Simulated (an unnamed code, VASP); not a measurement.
Two plane-wave programs on CaF2

The input INCAR:

```
SYSTEM = CaF2
ALGO = Normal ; EDIFF = 1E-7
ENCUT = 520 ; GGA = PE
ISIF = 2 ; ISMEAR = 0
LASPH = .TRUE. ; LCHARG = .FALSE.
LREAL = .FALSE. ; LWAVE = .FALSE.
NBANDS = 19 ; NELM = 80
PREC = Accurate ; SIGMA = 0.05
```

KPOINTS

```
k-points
0
G
  8 8 8
  0 0 0
```

File POSCAR:

```
CaF2
1.0
    3.8009433972      0.0000000000      0.0000000000
    0.0000000000      3.8009433972      0.0000000000
    0.0000000000      0.0000000000      2.9417363071
Ca F
1 2
Direct
    0.0000000000      0.0000000000      0.5000000000
    0.0000000000      0.5000000000      0.0000000000
    0.5000000000      0.0000000000      0.0000000000
```

Input for the unnamed code:

```yaml
crystal:
  lattice:
    - [3.8009433972, 0.0, 0.0]
    - [0.0, 3.8009433972, 0.0]
    - [0.0, 0.0, 2.9417363071]
  atoms:
    - { symbol: Ca, position: [0.0, 0.0, 0.5] }
    - { symbol: F, position: [0.0, 0.5, 0.0] }
    - { symbol: F, position: [0.5, 0.0, 0.0] }
basis:
  ecutwfc: 420
kpoints:
  mp_grid: { grid: [8, 8, 8] }
hamiltonian:
  xc: pbe
scf:
  occupations: { method: gaussian, width: 0.05 }
output:
  forces: true
  stress: true
  eigenvalues: true
```

Alike in both runs: task single point; functional PBE; k mesh 8 × 8 × 8; occupations gaussian, width 0.05 eV; no spin polarisation.

|  | VASP | unnamed code |
| --- | --- | --- |
| version | VASP 6.6.1 | unnamed code |
| potentials or method | VASP PAW PBE potentials, release 64 (Ca_sv, F) | scalar-relativistic, plane waves, PAW |
| plane-wave cutoff (eV) | 520 | 420 |
| valence electrons in the cell | 24 | 24 |

The unnamed code gave:

```
gap on the k mesh at the Fermi level (eV)       : 5.17
least direct gap on the mesh (eV)               : 5.78
pressure (GPa)                                  : 0.0
largest component of the traceless stress (GPa) : 5.03
```

Task: Which values does VASP return?

Result: gap on the k mesh at the Fermi level (eV): 5.16; least direct gap on the mesh (eV): 5.77; pressure (GPa): 0.2; largest component of the traceless stress (GPa): 5.15.

With one functional, cell and mesh, what is left measures potentials, basis and numerics.

A k mesh can miss the band edges. A hybrid or GW would open this gap; PBE tends to underestimate it.
